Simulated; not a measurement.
# Nuclear-site quantities of InSb as the cell is scaled

```
In Sb
1.0
     2.91900    0.00000    0.00000
     0.00000    5.61800    0.00000
     0.00000    0.00000    3.06600
In Sb
1 1
Direct
  0.00000 0.00000 0.00000
  0.00000 0.50000 0.75000
```

Atoms are numbered in the order listed.

The cell comes from COD entry 1540804, which wasn't checked; take it as a given geometry. Its inner coordinates are ideal values, not refined ones.

No spin–orbit coupling, which matters for the heavy atoms here.

Level of theory: DFT, PBE, all-electron PAW with datasets made for the crystal, scalar-relativistic.

The runs use a Γ-centred 14×7×13 k mesh, Fermi–Dirac smearing of 0.08 eV, cutoff 240 eV (chosen by the program for this cell), no spin polarisation.

The contact density is the mean electron density over the nuclear volume; its changes set Mössbauer isomer shifts. Changes below are taken from the unscaled cell, where it is 1.133e+06 e/Å³ at In1, 1.35e+06 e/Å³ at Sb2.

| V/V(cell) | P (GPa) | Δρ(0) In1 (e/Å³) | Δρ(0) Sb2 (e/Å³) |
| --- | --- | --- | --- |
| 0.9405 | 16.0 | ? | ? |
| 1.0000 | 9.9 | 0.00 | 0.00 |
| 1.0600 | 5.4 | 3.15 | ? |

Problem. What belongs in the row "0.9405", column "Δρ(0) Sb2 (e/Å³)"?

Solution. -3.39.

Problem. What belongs in the row "1.0600", column "Δρ(0) Sb2 (e/Å³)"?

Solution. 3.09.

Problem. Give the missing entry: row "0.9405", column "Δρ(0) In1 (e/Å³)".

Solution. -2.78.

The datasets are made afresh for each cell, so very small changes are uncertain. Scalar relativity leaves out the p1/2 density at heavy nuclei.

Timing: 3 timed runs behind this (inputs of 2 atoms) took 38 to 49 s of wall time each, on one thread (processor not recorded). The program was a development build.
